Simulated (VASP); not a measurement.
# Hg12Te11Se (a cell with a defect): single point with PBE

Hg12Te11Se (a cell with a defect):

```
CELL_PARAMETERS angstrom
9.31088 0.00000 0.00000
-4.65544 8.06345 0.00000
0.00000 0.00000 10.42319
ATOMIC_POSITIONS crystal
Hg 0.16062 0.16062 0.00000
Hg 0.15981 0.65872 0.99805
Hg 0.65872 0.15981 0.00195
Hg 0.65606 0.65606 0.00000
Hg 0.00308 0.34070 0.66408
Hg 0.00093 0.84314 0.66555
Hg 0.49131 0.34033 0.66087
Hg 0.50057 0.84114 0.66781
Hg 0.34070 0.00308 0.33592
Hg 0.34033 0.49131 0.33913
Hg 0.84314 0.00093 0.33445
Hg 0.84114 0.50057 0.33219
Se 0.25088 0.25088 0.50000
Te 0.24029 0.74190 0.50084
Te 0.74190 0.24029 0.49916
Te 0.74076 0.74076 0.50000
Te 0.00312 0.26097 0.16919
Te 0.99899 0.75910 0.16358
Te 0.49938 0.26154 0.16834
Te 0.49548 0.75117 0.17102
Te 0.26097 0.00312 0.83081
Te 0.26154 0.49938 0.83166
Te 0.75910 0.99899 0.83642
Te 0.75117 0.49548 0.82898
```

| Quantity | Value |
| --- | --- |
| Program | VASP 6.6.1 |
| Task | single point |
| Functional | PBE |
| Potentials or basis | VASP PAW PBE potentials, release 64 (Hg, Se, Te) |
| Cutoff | 520 eV |
| k mesh | 3 × 3 × 2 |
| Occupations | fermi-dirac, width 0.01 eV |
| Spin | no spin polarisation |
| Dipole correction | no |
| Further INCAR settings | LREAL = Auto; ALGO = Fast; EDIFF = 1e-06; NBANDS = 126 |

```json
{
 "Pressure": "0.5 GPa",
 "Largest force": "0.039 eV/Å",
 "Band gap on the k mesh": "0.58 eV, indirect (least direct gap 0.73 eV)"
}
```

Forces in eV/Å, atoms in the order of the input:
```
Hg   0.002  0.004  0.000
Hg   0.005  0.010  0.007
Hg   0.006  0.010 -0.007
Hg   0.013  0.023  0.000
Hg  -0.009  0.003  0.005
Hg   0.012 -0.015  0.006
Hg  -0.005  0.008  0.010
Hg   0.002 -0.009 -0.004
Hg   0.007 -0.006 -0.005
Hg   0.010  0.000 -0.010
Hg  -0.019  0.003 -0.006
Hg  -0.009 -0.003  0.004
Se  -0.015 -0.026  0.000
Te  -0.020 -0.014  0.005
Te  -0.002 -0.024 -0.005
Te  -0.015 -0.026  0.000
Te  -0.014  0.021 -0.007
Te  -0.016  0.022 -0.010
Te  -0.017  0.020  0.008
Te  -0.030  0.022  0.010
Te   0.026 -0.002  0.007
Te   0.026 -0.004 -0.008
Te   0.027 -0.002  0.010
Te   0.034 -0.015 -0.010
```

Stress tensor (GPa, compression positive):
```
 0.52  0.03 -0.04
 0.03  0.55  0.02
-0.04  0.02  0.34
```

Levels at points of the mesh, in eV from the valence-band top:
| k point | band 105 | band 106 | band 107 | band 108 | band 109 | band 110 | band 111 | band 112 |
| --- | --- | --- | --- | --- | --- | --- | --- | --- |
| (0.00, 0.00, 0.00) | -0.82 | -0.23 | -0.17 | -0.15 | 0.58 | 0.74 | 0.77 | 0.84 |
| (0.00, 0.00, 0.50) | -0.73 | -0.27 | -0.26 | 0.00 | 0.94 | 1.03 | 1.04 | 1.39 |

Wall time 13 min on 1 thread of AMD EPYC 9R45 96-Core Processor (Zen 5) (shared host), peak memory 1.1 GiB.

Caveat: spin-orbit coupling is left out, which moves the levels of the heavy elements.
